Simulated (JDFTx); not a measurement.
The system is SiF4.

```
Si F
1.0
    -2.67526    2.67036    2.71876
     2.70237   -2.65545    2.73097
     2.67801    2.65820   -2.70385
Si F
1 4
Direct
  0.01900 0.00634 0.97946
  0.32750 0.34149 0.32796
  0.64654 0.99518 0.99543
  0.99511 0.94608 0.63028
  0.01185 0.71091 0.06687
```

Base run:

| Quantity | Value |
| --- | --- |
| Program | JDFTx 1.7.0 (patched build) |
| Functional | PBE |
| Potentials or basis | PseudoDojo-SR-PBE-0.5-standard with smoothed tails |
| Cutoff | 1143 eV |
| Density cutoff | 9143 eV |
| k mesh | 4 × 4 × 4 |
| Occupations | fermi-dirac, width 0.05 eV |
| Spin | no spin polarisation |

Its results: band gap on the k mesh 6.74 eV, indirect (least direct gap 6.99 eV); pressure 1.7 GPa; largest force 5.705 eV/Å.

**Question.** The run is repeated on the same cell with these changes: dispersion from none to D3(BJ). What comes out?

**Answer.** Band gap on the k mesh 6.74 eV, indirect (least direct gap 6.99 eV); pressure 1.0 GPa; largest force 5.702 eV/Å.

Dispersion adds attraction, which lowers the pressure at fixed volume and, as a term added to the energy, leaves the levels alone.

Caveats: forces of over 1 eV/Å show positions far from the minimum, so gaps and moduli don't describe the material at rest.

A k mesh can miss the band edges.

Wall-clock times with 5 atoms in the input: PBE+D3(BJ) single point, 6 min; PBE single point, 6.1 min. They ran on one thread of Arm Neoverse V1. Launch command: `jdftx -c 1 -i SiF4.in -o SiF4.out`. Each time covers all that its run computed. The hosts were shared with other jobs.
